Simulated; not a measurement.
**MoS2: a ladder of calculations**

Cell of run 1: a COD entry, atoms as given.

```yaml
crystal:
  lattice:
    - [1.58150, 0.91308, 6.12333]
    - [-1.58150, 0.91308, 6.12333]
    - [0.00000, -1.82616, 6.12333]
  atoms:
    - { symbol: Mo, position: [0.00000, 0.00000, 0.00000] }
    - { symbol: S, position: [0.25160, 0.25160, 0.25160] }
    - { symbol: S, position: [0.41510, 0.41510, 0.41510] }
```

Sites (sets of like atoms) are named by element and the number of their first atom in this list.

Relaxed positions (PBE, cell held):

```
CELL_PARAMETERS angstrom
1.58150 0.91308 6.12333
-1.58150 0.91308 6.12333
0.00000 -1.82616 6.12333
ATOMIC_POSITIONS crystal
Mo 0.99999 0.99999 0.99999
S 0.24830 0.24830 0.24830
S 0.41841 0.41841 0.41841
```

All runs are DFT with the program (plane waves and PAW, scalar-relativistic unless spin–orbit coupling is named, Γ-centred meshes, Fermi–Dirac smearing where given) in this cell. Start moments of run 1 as typed (μB): 2 on each Mo, none on the rest.

Run 1: PBE, with a start moment, atoms as given; 420 eV, 16×16×16 k-points, smearing 0.02 eV.
Run 2: PBE, with a start moment, atoms relaxed; 420 eV, 16×16×16 k-points, smearing 0.02 eV.
Run 3: r2SCAN, with a start moment, at the relaxed atoms; 500 eV, 16×16×16 k-points, smearing 0.02 eV.

```json
{"run": "1", "Mo V_zz (η)": "-9.08 (0.00)", "S2 V_zz (η)": "-6.39 (0.00)", "S3 V_zz (η)": "-6.25 (0.00)"}
{"run": "2", "Mo V_zz (η)": "?", "S2 V_zz (η)": "?", "S3 V_zz (η)": "?"}
{"run": "3", "Mo V_zz (η)": "-7.50 (0.00)", "S2 V_zz (η)": "-5.42 (0.00)", "S3 V_zz (η)": "-5.23 (0.00)"}
```

V_zz in 10²¹ V/m².

Question: Estimate the row of run 2.

Answer: Mo: -7.41 (0.00); S2: -5.32 (0.00); S3: -5.14 (0.00). It lies nearest to run 3, from whose tensors on these sites it differs by 0.10 at most (largest principal value of the difference, on S2). Taken one at a time, the positions of the atoms (as given or relaxed) move the tensors on these sites by up to 1.67 (largest principal value of the change, on Mo), the functional (r2SCAN with its higher cutoff) by 0.10 (S2).

Without spin–orbit coupling (the program notes it for Mo) the gradients can shift by some per cent, and by up to a factor of two, as the program warns. In run 3 the program didn't check the stability of the electronic state in full, so a lower one may lie near. In runs 1, 2, 3 the start moments die out. In run 1 the atoms aren't at the calculated equilibrium (largest force 1.3 eV/Å). The cell isn't the equilibrium one in run 1 (calculated pressure 9 GPa, with larger principal stresses), and the entry's cell may itself be off.

Time and hardware: 3 timed runs behind this (inputs of 3 atoms) needed 98 s to 4.4 min of wall time each, on one thread of Intel Xeon Platinum 8488C (Sapphire Rapids). Launch command: `dft run input.yaml --threads 1 --pin off --max-ram 3072MiB --backend cpu --events-out ev --progress --plain --runs-dir out`. The hosts were shared with other jobs. The program was a development build.
